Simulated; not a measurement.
MnRh under changes of volume

One of the cells (14.103 Å³/atom); the others are scaled copies at fixed shape and fractional positions:

```
Rh Mn
1.0
     3.04400    0.00000    0.00000
     0.00000    3.04400    0.00000
     0.00000    0.00000    3.04400
Rh Mn
1 1
Direct
  0.50000 0.50000 0.50000
  0.00000 0.00000 0.00000
```

```yaml
Program: an electronic-structure code
Functional: PBEsol
Potentials_or_basis: all-electron LAPW, scalar-relativistic
Cutoff: 298 eV (chosen from the basis error)
Basis_error_allowed: 0.0005 eV/atom
k_mesh: 9 × 9 × 9
Occupations: fermi-dirac, width 0.05 eV
Spin: collinear spin, ferromagnetic start
Starting_moments: "[0.6, 4.0] μB"
```

```csv
volume (Å³/atom),energy over the lowest point (meV/atom),pressure (GPa),moment (μB per cell)
13.257,0.00,1.2,4.03
13.539,1.84,-3.1,4.04
13.821,10.87,-6.9,4.06
14.103,26.04,-10.2,4.08
14.385,46.70,-13.2,4.09
14.667,72.33,-15.8,4.09
14.949,?,?,?
```

What does the run at 14.949 Å³/atom give?

Energy over the lowest point 102.36 meV/atom; pressure -18.1 GPa; moment 4.10 μB per cell.

Worked out: A Birch-Murnaghan fit of order 3 (a polynomial in V^(-2/3)) to the other rows has its minimum at 13.33 Å³/atom with B0 = V·E''(V) = 208 GPa and B' = 4.8. It gives 102.20 meV/atom at 14.949 Å³/atom, against the run's 102.36, and -dE/dV = -18.1 GPa, against -18.1. A parabola through the other rows of the moment, of slope 0.00773 μB per Å³/atom there, extrapolates to 4.10 μB, against the run's 4.10.

Energies are extrapolated to zero smearing.

Run times: 7 timed runs behind this (PBEsol single point; inputs of 2 atoms) took 8 to 8.9 s of wall time each (median 8.1 s), on 2 threads of Intel Xeon 6975P-C (Granite Rapids). Launch command: `dft run input.yaml --threads 2 --pin off --max-ram 6144MiB --backend cpu --events-out ev --progress --plain --runs-dir out`. The hosts were shared, and the program was a development build.
